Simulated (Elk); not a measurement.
## Eigenvalues along a path: BiTe, speed of light × 0.85

```yaml
crystal:
  lattice:
    - [0.00000, 3.23500, 3.23500]
    - [3.23500, 0.00000, 3.23500]
    - [3.23500, 3.23500, 0.00000]
  atoms:
    - { symbol: Bi, position: [0.00000, 0.00000, 0.00000] }
    - { symbol: Te, position: [0.50000, 0.50000, 0.50000] }
```

The cell is entry 9008604 of the Crystallography Open Database, unrelaxed.

All numbers are PBEsol results (scalar-relativistic) from Elk 11.2.3 (with local patches), with a Γ-centred 9×9×9 k mesh, Fermi–Dirac smearing of 0.054 eV, R·Kmax = 7.5, lmax = 8, sphere radii Bi 3.01, Te 2.79 bohr, no spin polarisation. Methods: all-electron APW+lo with Dirac cores.

This run: speed of light scaled by 0.85.

The speed of light is scaled for the sake of the experiment; factors under 1 make relativity stronger than in nature.

Spin–orbit coupling is left out of the bands (the Dirac cores keep it), which matters for the heavy atoms. Elk's basis wasn't converged run by run.

Path points, in fractions of the reciprocal vectors: Γ (0.000, 0.000, 0.000), X (0.500, 0.000, 0.500), U (0.625, 0.250, 0.625), K (0.375, 0.375, 0.750), L (0.500, 0.500, 0.500), W (0.500, 0.250, 0.750). The distance column jumps between branches of the path. Levels in eV from the Fermi level; bands 6 to 22, counted from the lowest band of the run. The gap is zero.

```
# k(1/Å) point b6 b7 b8 b9 b10 b11 b12 b13 b14 b15 b16 b17 b18 b19 b20 b21 b22
0.000 Γ -21.41 -21.41 -21.40 -21.40 -21.40 -14.53 -9.80 -2.43 -2.43 -2.43 2.20 2.20 2.20 4.92 4.92 4.92 5.27
0.139 - -21.41 -21.41 -21.40 -21.40 -21.40 -14.48 -9.90 -2.52 -2.52 -2.18 1.39 2.24 2.24 4.57 5.17 5.17 5.63
0.277 - -21.41 -21.41 -21.40 -21.40 -21.40 -14.32 -10.17 -2.77 -2.77 -1.63 0.07 2.37 2.37 3.97 5.86 5.86 6.01
0.416 - -21.42 -21.40 -21.40 -21.40 -21.40 -14.07 -10.49 -3.09 -3.09 -2.14 0.18 2.61 2.61 3.42 6.39 6.88 6.88
0.555 - -21.42 -21.40 -21.40 -21.39 -21.39 -13.76 -10.79 -3.41 -3.41 -3.41 1.47 2.93 2.93 2.98 6.85 7.96 8.15
0.694 - -21.43 -21.40 -21.40 -21.39 -21.39 -13.45 -11.00 -4.52 -3.67 -3.67 2.67 2.96 3.26 3.26 7.43 8.45 9.58
0.832 - -21.43 -21.40 -21.40 -21.39 -21.39 -13.21 -11.12 -5.27 -3.84 -3.84 2.47 3.52 3.52 4.33 8.12 8.96 10.55
0.971 X -21.43 -21.40 -21.40 -21.39 -21.39 -13.12 -11.15 -5.55 -3.89 -3.89 2.41 3.62 3.62 4.95 8.62 9.23 9.89
1.086 - -21.43 -21.40 -21.40 -21.39 -21.38 -13.10 -11.21 -5.50 -3.85 -3.84 2.55 3.38 3.38 4.88 8.95 9.30 9.55
1.200 - -21.43 -21.40 -21.40 -21.39 -21.39 -13.03 -11.38 -5.38 -3.71 -3.67 2.56 2.80 3.25 4.68 8.41 9.28 9.62
1.314 U -21.43 -21.41 -21.40 -21.39 -21.39 -12.95 -11.60 -5.18 -3.48 -3.39 1.88 2.07 3.98 4.38 7.55 8.43 9.59
1.909 K -21.43 -21.41 -21.40 -21.39 -21.39 -12.95 -11.60 -5.18 -3.48 -3.39 1.88 2.07 3.98 4.38 7.55 8.43 9.59
2.038 - -21.42 -21.41 -21.40 -21.39 -21.39 -12.95 -11.75 -4.86 -3.10 -2.96 1.05 1.22 3.97 5.17 6.68 7.59 8.99
2.167 - -21.42 -21.41 -21.40 -21.39 -21.39 -13.15 -11.64 -4.47 -2.63 -2.43 0.29 0.44 3.53 5.92 6.59 6.87 8.40
2.295 - -21.41 -21.41 -21.40 -21.39 -21.39 -13.48 -11.33 -4.02 -2.11 -1.88 -0.29 -0.16 3.12 5.31 6.27 7.53 8.50
2.424 - -21.41 -21.41 -21.40 -21.39 -21.39 -13.83 -10.93 -3.56 -1.77 -1.64 -0.46 -0.23 2.78 4.86 5.78 7.17 7.95
2.553 - -21.41 -21.41 -21.40 -21.40 -21.40 -14.12 -10.51 -3.12 -1.91 -1.87 0.06 0.36 2.51 4.60 5.40 6.63 6.83
2.682 - -21.41 -21.41 -21.40 -21.40 -21.40 -14.35 -10.15 -2.75 -2.17 -2.16 0.91 1.16 2.34 4.57 5.14 5.73 6.33
2.810 - -21.41 -21.41 -21.40 -21.40 -21.40 -14.49 -9.89 -2.51 -2.36 -2.36 1.76 1.88 2.23 4.76 4.97 5.13 5.68
2.939 Γ -21.41 -21.41 -21.40 -21.40 -21.40 -14.53 -9.80 -2.43 -2.43 -2.43 2.20 2.20 2.20 4.92 4.92 4.92 5.27
3.079 - -21.41 -21.41 -21.40 -21.40 -21.40 -14.48 -9.91 -2.41 -2.41 -2.41 1.81 1.96 1.96 4.78 5.05 5.05 5.80
3.220 - -21.41 -21.41 -21.40 -21.40 -21.40 -14.31 -10.22 -2.35 -2.34 -2.34 1.06 1.40 1.40 4.72 5.42 5.42 6.98
3.360 - -21.41 -21.41 -21.40 -21.40 -21.40 -14.05 -10.67 -2.28 -2.22 -2.22 0.31 0.75 0.75 4.98 6.02 6.02 8.34
3.500 - -21.41 -21.41 -21.40 -21.39 -21.39 -13.70 -11.20 -2.19 -2.06 -2.06 -0.31 0.14 0.14 5.60 6.82 6.82 9.32
3.640 - -21.41 -21.41 -21.40 -21.39 -21.39 -13.32 -11.71 -2.10 -1.87 -1.87 -0.74 -0.33 -0.33 6.51 7.81 7.81 8.87
3.780 L -21.42 -21.42 -21.40 -21.39 -21.39 -13.10 -11.97 -2.05 -1.77 -1.77 -0.91 -0.53 -0.53 7.44 7.91 8.63 8.63
3.895 - -21.41 -21.41 -21.40 -21.39 -21.39 -13.09 -11.95 -2.47 -2.37 -1.83 -0.67 -0.06 0.06 7.07 7.54 8.56 8.77
4.009 - -21.42 -21.41 -21.40 -21.39 -21.39 -13.05 -11.90 -3.22 -3.17 -1.80 -0.57 0.97 1.08 6.44 6.82 8.72 8.99
4.124 - -21.42 -21.41 -21.40 -21.39 -21.39 -12.99 -11.82 -3.90 -3.87 -1.75 -0.47 2.05 2.15 5.88 6.15 9.06 9.26
4.238 - -21.42 -21.41 -21.40 -21.39 -21.39 -12.94 -11.74 -4.42 -4.40 -1.70 -0.35 3.04 3.12 5.48 5.64 9.47 9.59
4.352 - -21.42 -21.41 -21.40 -21.40 -21.39 -12.89 -11.68 -4.74 -4.74 -1.66 -0.27 3.75 3.78 5.30 5.36 9.40 10.20
4.467 W -21.42 -21.41 -21.40 -21.40 -21.39 -12.88 -11.66 -4.85 -4.85 -1.64 -0.23 4.00 4.00 5.29 5.29 9.29 10.10
4.588 - -21.42 -21.41 -21.40 -21.39 -21.39 -12.92 -11.58 -5.14 -4.53 -2.28 0.56 3.56 4.36 4.42 6.43 9.19 10.27
4.710 - -21.43 -21.40 -21.40 -21.39 -21.39 -13.02 -11.39 -5.36 -4.22 -3.11 1.85 3.03 3.91 4.66 7.73 9.03 10.50
4.831 - -21.43 -21.40 -21.40 -21.39 -21.39 -13.09 -11.22 -5.50 -3.98 -3.69 2.58 3.05 3.69 4.87 8.84 9.08 9.69
4.952 X -21.43 -21.40 -21.40 -21.39 -21.39 -13.12 -11.15 -5.55 -3.89 -3.89 2.41 3.62 3.62 4.95 8.62 9.23 9.89
```

The Elk run behind this (2 atoms in its input) took 41 s of wall time on one thread of Arm Neoverse N1. Launch command: `OMP_NUM_THREADS=1 elk`. The host was shared, so the time is rough.
